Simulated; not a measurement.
Before relaxation, (001) slab as cut from the bulk (ZrCl2, R3m (No. 160), (0 0 1) face):

```yaml
crystal:
  lattice:
    - [3.40496, 0.00000, 0.00000]
    - [-1.70248, 2.94879, 0.00000]
    - [0.00000, 0.00000, 25.15503]
  atoms:
    - { symbol: Cl, position: [0.33333, 0.66667, 0.29815] }
    - { symbol: Zr, position: [0.66667, 0.33333, 0.36617] }
    - { symbol: Cl, position: [0.33333, 0.66667, 0.43419] }
    - { symbol: Cl, position: [0.00000, 0.00000, 0.56581] }
    - { symbol: Zr, position: [0.33333, 0.66667, 0.63383] }
    - { symbol: Cl, position: [0.00000, 0.00000, 0.70185] }
```

The calculation used DFT r2SCAN, scalar-relativistic, plane waves, PAW. Plane waves to 500 eV, a k mesh through Γ of 9×9×1 on the computed 6-atom cell and Gaussian smearing (0.05 eV); no spin polarisation. The cell repeats along c with a dipole correction in the vacuum.

All atoms are free. The cell is fixed. Force threshold 0.02 eV/Å.

Task: Where does it end?

Result: The energy changes by less than 0.001 eV in 2 steps, to:

```yaml
crystal:
  lattice:
    - [3.40496, 0.00000, 0.00000]
    - [-1.70248, 2.94879, 0.00000]
    - [0.00000, 0.00000, 25.15503]
  atoms:
    - { symbol: Cl, position: [0.33333, 0.66667, 0.29815] }
    - { symbol: Zr, position: [0.66667, 0.33333, 0.36617] }
    - { symbol: Cl, position: [0.33333, 0.66667, 0.43419] }
    - { symbol: Cl, position: [0.00000, 0.00000, 0.56581] }
    - { symbol: Zr, position: [0.33333, 0.66667, 0.63383] }
    - { symbol: Cl, position: [0.00000, 0.00000, 0.70185] }
```

Wall-clock times: r2SCAN relaxation (6 atoms), 50 s; r2SCAN cell relaxation (3 atoms), 2.5 min. They ran on one thread (processor not recorded). This isn't a like-for-like benchmark. The program was a development build.
